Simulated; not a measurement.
## YZn

```yaml
crystal:
  lattice:
    - [0.00000, 2.96299, 2.96299]
    - [2.96299, 0.00000, 2.96299]
    - [2.96299, 2.96299, 0.00000]
  atoms:
    - { symbol: Y, position: [0.00000, 0.00000, 0.00000] }
    - { symbol: Zn, position: [0.50000, 0.50000, 0.50000] }
```

Atom numbers follow the list: Y1, Zn2.

Conventional cell: a = 5.926 Å, b = 5.926 Å, c = 5.926 Å, α = 90.00°, β = 90.00°, γ = 90.00°. Y (atom 1) is surrounded by 6 Zn at 2.96 Å. Zn (atom 2) has 6 Y at 2.96 Å as nearest neighbours.

Structure from Materials Project entry mp-179 (possibly hypothetical), not relaxed further.

Spin polarisation is left out, and whether a magnetic state lies lower isn't shown here.

Methods: DFT, r2SCAN, all-electron LAPW, scalar-relativistic; DFT, r2SCAN, PAW with the program's default frozen-core files, scalar-relativistic.

For LAPW: a Γ-centred 11×11×11 k mesh, Fermi–Dirac smearing of 0.05 eV, basis error target 0.5 meV/atom, no spin polarisation. PAW takes a cutoff of 500 eV at this cell (files made with PBE, cores remade for this functional). The runs share mesh, smearing and spin set-up. Values come from LAPW unless marked.

```json
{"Band gap": "none: with an odd electron count and no spin polarisation the bands can't all be full, a metal in this set-up (spin order or a larger cell could open a gap)", "Volume per atom": "26.01 Å³"}
```

Question: Predict this quantity. Löwdin charges (with 0.53 e of the cell spilling out of the atomic basis, so their sizes and signs hang on that basis).

Answer: Y1 -0.27, Zn2 0.81 e.

Question: Density of states at the Fermi level (0.2 eV bin): what does the calculation give?

Answer: 1.86 states/eV per cell.

Question: Give the computed value. Bader charges (from the PAW run).

Answer: Y1 +1.55, Zn2 -1.55 e.

Question: Give the computed value. Pressure at this cell.

Answer: -0.80 GPa.

Of two timed runs behind this (inputs of 2 atoms), the shorter took 13 s of wall time and the longer 17 s, on one thread (processor not recorded). The program was a development build.
